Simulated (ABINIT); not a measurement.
# AlGaN2 (P3m1) in ABINIT: RPA correlation energy with LDA-Teter

Aim: the RPA correlation energy of AlGaN2 with LDA-Teter.

Program: ABINIT 10.8.3 (patched build). These are calculated values, not measurements. Logs are shortened: lines on timing, memory, paths and dates and some standing lists are left out, and cuts for length are marked. The log counts tension as positive stress, the text compression.

**1. The cell of the first run**

The structure is trigonal, space group P3m1 (No. 156). The conventional cell has a = 3.187 Å, b = 3.187 Å, c = 5.164 Å, α = 90.00°, β = 90.00°, γ = 120.00°. Ga (site symmetry 3m) is surrounded by 4 N at 1.96 to 1.99 Å. Al (site symmetry 3m) is surrounded by 4 N at 1.92 to 1.93 Å. N (site symmetry 3m) has 1 Al at 1.92 Å and 3 Ga at 1.96 Å as nearest neighbours. Around N (site symmetry 3m) lie 3 Al at 1.93 Å and 1 Ga at 1.99 Å.

The cell comes from a database or a generator and needn't be the stable form of this composition.

**2. RPA correlation energy, LDA-Teter (volume scaled by 1.04)**

Contents of run.abi:

```
ndtset 5

pp_dirpath "./"
pseudos "Ga.upf, Al.upf, N.upf"

acell 3*1.0 Angstrom
rprim
     3.1866726885     0.0000000000     0.0000000000
    -1.5933363442     2.7597395017     0.0000000000
     0.0000000000     0.0000000000     5.1639658128
ntypat 3
znucl 31 13 7
natom 4
typat 1 2 3 3
chkprim 0
chksymtnons 0
tolsym 1.0e-6
xred
            2/3            1/3   0.4971742100
            0.0            0.0   0.9992637700
            0.0            0.0   0.6281583900
            2/3            1/3   0.1118036400

ecut 40.0

kptopt 1
ngkpt 5 5 2
nshiftk 1
shiftk 0.0 0.0 0.0
istwfk *1

ixc 1

occopt 1

nstep 80
diemac 6.0

iomode 3
prteig 0
prtebands 0

nband1 13
tolvrs1 1.0e-12
prtden1 1
prtwf1 0

iscf2 -2
getden2 1
nband2 228
nbdbuf2 20
tolwfr2 1.0e-12
nstep2 120
prtden2 0

optdriver3 3
getwfk3 2
nband3 96
ecuteps3 6.6
ecutwfn3 24.0
inclvkb3 2
gwcalctyp3 1
gwrpacorr3 1
nfreqim3 8

optdriver4 3
getwfk4 2
nband4 148
ecuteps4 8.8
ecutwfn4 24.0
inclvkb4 2
gwcalctyp4 1
gwrpacorr4 1
nfreqim4 8

optdriver5 3
getwfk5 2
nband5 208
ecuteps5 11.0
ecutwfn5 24.0
inclvkb5 2
gwcalctyp5 1
gwrpacorr5 1
nfreqim5 8
```

Potentials or basis: PseudoDojo NC SR LDA v0.4.1 standard.

The run is started by

```console
$ mpirun --bind-to none -np 4 abinit run.abi > log 2>&1
```

run.abo:

```text
.Version 10.8.3 of ABINIT
 DATASET    1 : space group P3 m 1 (#156); Bravais hP (primitive hexag.)
================================================================================
 Values of the parameters that define the memory need for DATASET  1.
     intxc =       0    ionmov =       0      iscf =       7    lmnmax =       6
     lnmax =       6     mgfft =      60  mpssoang =       3    mqgrid =    3001
     natom =       4  nloc_mem =       1    nspden =       1   nspinor =       1
    nsppol =       1      nsym =       6    n1xccc =    2501    ntypat =       3
    occopt =       1   xclevel =       1
       mpw =        3748          nfft =       77760          nkpt =          10
================================================================================
================================================================================
[... 37 lines left out ...]
 DATASET    5 : space group P3 m 1 (#156); Bravais hP (primitive hexag.)
================================================================================
 Values of the parameters that define the memory need for DATASET  5.
     intxc =       0    ionmov =       0      iscf =       7    lmnmax =       6
     lnmax =       6     mgfft =      45  mpssoang =       3    mqgrid =    3001
     natom =       4  nloc_mem =       1    nspden =       1   nspinor =       1
    nsppol =       1      nsym =       6    n1xccc =    2501    ntypat =       3
    occopt =       1   xclevel =       1
       mpw =        1762          nfft =       40500          nkpt =          10
================================================================================
================================================================================

--------------------------------------------------------------------------------
------------- Echo of variables that govern the present computation ------------
--------------------------------------------------------------------------------
 -outvars: echo values of preprocessed input variables --------
            acell      1.8897261259E+00  1.8897261259E+00  1.8897261259E+00 Bohr
              amu      6.97230000E+01  2.69815390E+01  1.40067400E+01
          chkprim           0
      chksymtnons           0
           diemac      6.00000000E+00
             ecut1     4.00000000E+01 Hartree
             ecut2     4.00000000E+01 Hartree
             ecut3     2.40000000E+01 Hartree
             ecut4     2.40000000E+01 Hartree
             ecut5     2.40000000E+01 Hartree
          ecuteps1     0.00000000E+00 Hartree
          ecuteps2     0.00000000E+00 Hartree
          ecuteps3     6.60000000E+00 Hartree
          ecuteps4     8.80000000E+00 Hartree
          ecuteps5     1.10000000E+01 Hartree
          ecutwfn1     0.00000000E+00 Hartree
          ecutwfn2     0.00000000E+00 Hartree
          ecutwfn3     2.40000000E+01 Hartree
          ecutwfn4     2.40000000E+01 Hartree
          ecutwfn5     2.40000000E+01 Hartree
           getden1          0
           getden2          1
[... 8 lines left out ...]
        gwcalctyp1          0
        gwcalctyp2          0
        gwcalctyp3          1
        gwcalctyp4          1
        gwcalctyp5          1
        gwrpacorr1          0
        gwrpacorr2          0
        gwrpacorr3          1
        gwrpacorr4          1
        gwrpacorr5          1
             iscf1          7
             iscf2         -2
             iscf3          7
             iscf4          7
             iscf5          7
           jdtset        1    2    3    4    5
         kptrlatt        5    0    0      0    5    0      0    0    2
          kptrlen      1.95169622E+01
            natom           4
            nband1         13
            nband2        228
            nband3         96
            nband4        148
            nband5        208
           nbdbuf1          0
           nbdbuf2         20
           nbdbuf3          0
           nbdbuf4          0
           nbdbuf5          0
           ndtset           5
          nfreqim1         -1
          nfreqim2         -1
          nfreqim3          8
          nfreqim4          8
          nfreqim5          8
            ngfft1         36      36      60
            ngfft2         36      36      60
            ngfft3         30      30      45
            ngfft4         30      30      45
            ngfft5         30      30      45
             nkpt          10
           npweps1          0
           npweps2          0
           npweps3        251
           npweps4        379
           npweps5        549
[... 286 lines left out ...]
 Angles (23,13,12)=  9.00000000E+01  9.00000000E+01  1.20000000E+02 degrees

 getcut: wavevector=  0.0000  0.0000  0.0000  ngfft=  36  36  60
         ecut(hartree)=     40.000   => boxcut(ratio)=   2.09977
--------------------------------------------------------------------------------

================================================================================
 Non-SCF case, kpt    1 (  0.00000  0.00000  0.00000), residuals and eigenvalues=
  1.62E-13  1.68E-13  1.54E-13  2.14E-13  1.47E-13  1.29E-13  1.77E-13  2.51E-13
  8.24E-13  6.87E-13  6.82E-14  9.07E-13  8.39E-14  3.59E-13  5.61E-13  5.27E-14
  6.16E-13  4.32E-13  3.73E-13  5.81E-13  3.76E-13  6.90E-13  5.71E-13  4.61E-14
  7.58E-13  8.77E-13  6.05E-13  4.50E-13  6.92E-13  8.78E-14  7.21E-14  1.04E-13
  8.35E-13  6.23E-13  5.78E-14  6.70E-13  8.44E-13  4.72E-14  7.96E-13  9.14E-13
  7.67E-14  1.09E-13  1.25E-13  7.93E-14  5.53E-14  8.55E-14  8.77E-14  6.53E-14
[... 59 lines left out ...]
  5.5294E+00  5.5338E+00  5.5396E+00  5.5537E+00  5.5537E+00  5.5805E+00
  5.5805E+00  5.6079E+00  5.6519E+00  5.6527E+00  5.6552E+00  5.6607E+00
 prteigrs : prtvol=0 or 1, do not print more k-points.

--- !ResultsGS
iteration_state: {dtset: 2, }
comment   : Summary of ground state results
lattice_vectors:
- [  6.0219386,   0.0000000,   0.0000000, ]
- [ -3.0109693,   5.2151518,   0.0000000, ]
- [  0.0000000,   0.0000000,   9.7584811, ]
lattice_lengths: [   6.02194,    6.02194,    9.75848, ]
lattice_angles: [ 90.000,  90.000, 120.000, ] # degrees, (23, 13, 12)
lattice_volume:   3.0646826E+02
convergence: {deltae:  0.000E+00, res2:  0.000E+00, residm:  9.967E-13, diffor:  0.000E+00, }
etotal    :  -9.96150623E+01
entropy   :   0.00000000E+00
fermie    :   1.83595778E-01
cartesian_stress_tensor: null
pressure_GPa: null
xred      :
- [  6.6667E-01,   3.3333E-01,   4.9717E-01, Ga]
- [  0.0000E+00,   0.0000E+00,   9.9926E-01, Al]
- [  0.0000E+00,   0.0000E+00,   6.2816E-01,  N]
- [  6.6667E-01,   3.3333E-01,   1.1180E-01,  N]
cartesian_forces: null
force_length_stats: {min: null, max: null, mean: null, }
...

 Integrated electronic density in atomic spheres:
 ------------------------------------------------
 Atom  Sphere_radius  Integrated_density
    1        2.00000         10.89732633
    2        2.00000          1.06239874
    3        2.00000          5.22779719
    4        2.00000          5.24416142
================================================================================

 ----iterations are completed or convergence reached----

 Mean square residual over all n,k,spin=   37.519E-14; max=  99.667E-14
 reduced coordinates (array xred) for    4 atoms
       0.666666666667      0.333333333333      0.497174210000
       0.000000000000      0.000000000000      0.999263770000
       0.000000000000      0.000000000000      0.628158390000
       0.666666666667      0.333333333333      0.111803640000

 cartesian coordinates (angstrom) at end:
    1      1.59333634426667     0.91991316723333     2.56739062344585
    2      0.00000000000000     0.00000000000000     5.16016394624964
    3      0.00000000000000     0.00000000000000     3.24378845098349
    4      1.59333634426667     0.91991316723333     0.57735017470660
 length scales=  1.889726125908  1.889726125908  1.889726125908 bohr
              =  1.000000000000  1.000000000000  1.000000000000 angstroms
 Eigenvalues (hartree) for nkpt=  10  k points:
 kpt#   1, nband=228, wtk=  0.02000, kpt=  0.0000  0.0000  0.0000 (reduced coord)
  -0.37544   -0.33814   -0.30729   -0.30729   -0.29859   -0.29859   -0.26087   -0.05261
   0.14538    0.14538    0.17982    0.18360    0.18360    0.28013    0.37438    0.52627
   0.55639    0.55639    0.60254    0.61774    0.61774    0.71206    0.72331    0.72331
   0.81724    0.81724    0.84111    0.90021    0.99582    1.01681    1.01681    1.15985
   1.15985    1.17314    1.25399    1.26458    1.26458    1.38394    1.38394    1.46239
   1.51198    1.51198    1.51740    1.53172    1.53172    1.62121    1.71903    1.77504
[... 47 lines left out ...]
 Real(R)+Recip(G) space primitive vectors, cartesian coordinates (Bohr,Bohr^-1):
 R(1)=  6.0219386  0.0000000  0.0000000  G(1)=  0.1660595  0.0958745  0.0000000
 R(2)= -3.0109693  5.2151518  0.0000000  G(2)=  0.0000000  0.1917490  0.0000000
 R(3)=  0.0000000  0.0000000  9.7584811  G(3)=  0.0000000  0.0000000  0.1024750
 Unit cell volume ucvol=  3.0646826E+02 bohr^3
 Angles (23,13,12)=  9.00000000E+01  9.00000000E+01  1.20000000E+02 degrees

--- Pseudopotential description ------------------------------------------------
- pspini: atom type   1  psp file is ./Ga.upf
  31.00000  13.00000  180309                  znucl, zion, pspdat
12 -1012 2 -1 1858                            pspcod,pspxc,lmax,lloc,mmax
     nproj     2     2     2

- pspini: atom type   2  psp file is ./Al.upf
  13.00000   3.00000  180309                  znucl, zion, pspdat
12 -1012 2 -1 1854                            pspcod,pspxc,lmax,lloc,mmax
     nproj     2     2     2

- pspini: atom type   3  psp file is ./N.upf
   7.00000   5.00000  180309                  znucl, zion, pspdat
12 -1012 1 -1 1058                            pspcod,pspxc,lmax,lloc,mmax
     nproj     2     2     0

--------------------------------------------------------------------------------
[... 392 lines left out ...]
--------------------------------------------------------------------------------
  q-point number 10        q = ( 0.400000, 0.200000, 0.500000) [r.l.u.]
--------------------------------------------------------------------------------
  Average fulfillment of the sum rule on Im[epsilon] for q-point   10 :     92.93  [%]

== END DATASET(S) ==============================================================
================================================================================

 -outvars: echo values of variables after computation  --------
            acell      1.8897261259E+00  1.8897261259E+00  1.8897261259E+00 Bohr
           etotal1    -9.9615062346E+01
           etotal3     0.0000000000E+00
           etotal4     0.0000000000E+00
           etotal5     0.0000000000E+00
            fcart1     4.4713926639E-28 -6.7120553716E-28  5.9017149320E-04
                       8.9427853279E-29 -4.6468075649E-28  4.4779869480E-05
                      -9.8370638607E-28  1.8070918308E-27 -2.9119622938E-03
                       4.4713926639E-28 -6.7120553716E-28  2.2770109311E-03
            fcart3     0.0000000000E+00  0.0000000000E+00  0.0000000000E+00
                       0.0000000000E+00  0.0000000000E+00  0.0000000000E+00
                       0.0000000000E+00  0.0000000000E+00  0.0000000000E+00
                       0.0000000000E+00  0.0000000000E+00  0.0000000000E+00
            fcart4     0.0000000000E+00  0.0000000000E+00  0.0000000000E+00
                       0.0000000000E+00  0.0000000000E+00  0.0000000000E+00
                       0.0000000000E+00  0.0000000000E+00  0.0000000000E+00
                       0.0000000000E+00  0.0000000000E+00  0.0000000000E+00
            fcart5     0.0000000000E+00  0.0000000000E+00  0.0000000000E+00
                       0.0000000000E+00  0.0000000000E+00  0.0000000000E+00
                       0.0000000000E+00  0.0000000000E+00  0.0000000000E+00
                       0.0000000000E+00  0.0000000000E+00  0.0000000000E+00
            rprim      3.1866726885E+00  0.0000000000E+00  0.0000000000E+00
                      -1.5933363442E+00  2.7597395017E+00  0.0000000000E+00
                       0.0000000000E+00  0.0000000000E+00  5.1639658128E+00
           strten1     4.2346152918E-04  4.2346152983E-04  4.0562727406E-04
                       0.0000000000E+00  0.0000000000E+00 -1.8709187177E-13
           strten3     0.0000000000E+00  0.0000000000E+00  0.0000000000E+00
                       0.0000000000E+00  0.0000000000E+00  0.0000000000E+00
           strten4     0.0000000000E+00  0.0000000000E+00  0.0000000000E+00
                       0.0000000000E+00  0.0000000000E+00  0.0000000000E+00
           strten5     0.0000000000E+00  0.0000000000E+00  0.0000000000E+00
                       0.0000000000E+00  0.0000000000E+00  0.0000000000E+00
           xangst      1.5933363443E+00  9.1991316723E-01  2.5673906234E+00
                       0.0000000000E+00  0.0000000000E+00  5.1601639462E+00
                       0.0000000000E+00  0.0000000000E+00  3.2437884510E+00
                       1.5933363443E+00  9.1991316723E-01  5.7735017471E-01
             xred      6.6666666667E-01  3.3333333333E-01  4.9717421000E-01
                       0.0000000000E+00  0.0000000000E+00  9.9926377000E-01
                       0.0000000000E+00  0.0000000000E+00  6.2815839000E-01
                       6.6666666667E-01  3.3333333333E-01  1.1180364000E-01
 Calculation completed.
```

Run time: 15 min. Hardware: 4 MPI ranks of Arm Neoverse V2, shared host; peak memory 1.1 GiB.

Results:

| Property | Result |
| --- | --- |
| Band gap on the k mesh, mean-field level | 2.63 eV, direct |
| RPA correlation energy | -7.974 eV/atom |
| RPA correlation energy per cell | -31.897 eV |

RPA correlation energy against the response cutoff:
```tsv
cutoff (Ha)	energy (eV per cell)
6.6	-23.852
8.8	-28.296
11.0	-31.897
```

Caveat: the k mesh is coarse (spacing up to 0.61 Å⁻¹), so the values aren't converged; the k mesh is coarse for a many-body step; the long-wavelength part of the RPA energy is incomplete in this program, an error that falls with the number of q points; an odd mesh through Γ misses points on the zone boundary, where band edges often lie.
